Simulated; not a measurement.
# Light or heavy electrons for an n-channel?

Plane-wave DFT, PBEsol, scalar-relativistic PAW potentials, cutoff 420 eV, no spin-orbit coupling; no spin polarisation. Relaxed crystals whose conduction band edge is a single valley at Γ; masses by central differences along the Cartesian axes of the standard setting. A star marks a structure that wasn't matched here to a measured phase, so it may never have been made and needn't be stable; unstarred phases aren't always the most stable ones.

```csv
crystal,gap (eV),gap kind,m_x,m_y,m_z (mₑ)
GaN (P6_3mc),1.88,direct,0.173,0.173,0.156
Na₂Te (Fm-3m),2.02,direct,0.208,0.208,0.208
InGaP₂ (R3m)*,0.66,direct,0.0717,0.0717,0.111
Na₂S (Fm-3m),2.43,direct,0.28,0.28,0.28
AlIn₂N₃ (Cmc2_1)*,0.95,direct,0.121,0.124,0.124
SiS₂ (I-42d),2.90,indirect,0.595,0.595,0.369
```

Task: Take a film 5 nm thick, normal along z, current along x, at 300 K. Work out the injection velocity, the density-of-states capacitance and the confinement shift.

Result: For a non-degenerate gas v_T = √(2k_BT/πm_x) = 5.38×10⁶ cm/s ÷ √(m_x/mₑ); one valley with both spins has C_Q = e²√(m_x m_y)/πħ² = 66.9 μF/cm² × √(m_x m_y)/mₑ; hard walls lift the first subband by ħ²π²/(2m_z t²) = 376 meV nm² ÷ (t² m_z/mₑ).
| crystal | v_T (10⁷ cm/s) | C_Q (μF/cm²) | shift (meV) |
| --- | --- | --- | --- |
| GaN (P6_3mc) | 1.29 | 11.6 | 96 |
| Na₂Te (Fm-3m) | 1.18 | 13.9 | 72 |
| InGaP₂ (R3m)* | 2.01 | 4.8 | 135 |
| Na₂S (Fm-3m) | 1.02 | 18.7 | 54 |
| AlIn₂N₃ (Cmc2_1)* | 1.55 | 8.2 | 121 |
| SiS₂ (I-42d) | 0.70 | 39.8 | 41 |

Task: With a gate oxide of 1 nm equivalent thickness (3.45 μF/cm²), which gives the most current per gate overdrive in the ballistic limit?

Result: The gate capacitance is the series value C_G = 1/(1/C_ox + 1/C_Q), and the current goes as C_G v_T: InGaP₂ (R3m)* 1.00, AlIn₂N₃ (Cmc2_1)* 0.93, GaN (P6_3mc) 0.85, Na₂Te (Fm-3m) 0.81, Na₂S (Fm-3m) 0.73, SiS₂ (I-42d) 0.55 (relative). For an isotropic mass C_G v_T peaks where C_Q = C_ox, at about 0.05 mₑ. This measure doesn't part those within 10 % of the top value: InGaP₂ (R3m)*, AlIn₂N₃ (Cmc2_1)*. C_Q is the degenerate value and v_T the non-degenerate one; at high drain bias only forward-going states fill, which halves C_Q, while degeneracy raises the velocity, so values within about 10 % of each other aren't ranked. Scattering and the charge centroid are left out, and so are side valleys, which confinement lifts less and can make the lowest. Compounds of alkali metals are ruled out in practice, since their ions drift in the gate field. Semilocal functionals give gaps too small and so, as a rule, masses too light.

Spin-orbit coupling, left out, matters for the members with heavy elements.

Cost: about 17 core-minutes for the runs cited, on Arm Neoverse N1, Arm Neoverse V1, Intel Xeon Platinum 8259CL (Skylake/Cascade Lake) and other processors (shared hosts).